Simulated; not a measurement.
## One geometry of NbP₂, one setting changed: spin–orbit coupling

Method: DFT PBEsol, plane waves, PAW. The atoms stay where they are, in a cell that isn't relaxed at these levels; pressure is positive in compression. “Off” is scalar-relativistic.

```
Nb P
1.0
     4.44400   -1.65186    0.00000
     4.44400    1.65186    0.00000
    -3.68224    0.00000    6.62289
Nb P
2 4
Direct
  0.84015 0.84015 0.79883
  0.15985 0.15985 0.20117
  0.59729 0.59729 0.90152
  0.40271 0.40271 0.09848
  0.13268 0.13268 0.52639
  0.86732 0.86732 0.47361
```

| Property | Result |
| --- | --- |
| plane-wave cutoff | 420 eV |
| Γ-centred k-mesh | 12×12×6 |
| occupation rule | Gaussian smearing, 0.1 eV |

```
spin–orbit coupling gap on mesh (eV) P (GPa) largest force (eV/Å)
                off metal     -5.5                 0.319
```

(1) What do the runs give for on?

## Answers

(1) They give:

```tsv
spin–orbit coupling	gap on mesh (eV)	P (GPa)	largest force (eV/Å)
on	metal	-5.5	0.320
```

Wall-clock times with 6 atoms in the input: PBEsol single point, 48 s on one thread of Arm Neoverse V2; PBEsol single point with spin-orbit coupling, 88 s on one thread of AMD EPYC 9R45 (Zen 5). This isn't a like-for-like benchmark. The hosts were shared, so the times are rough. The program was a development build.
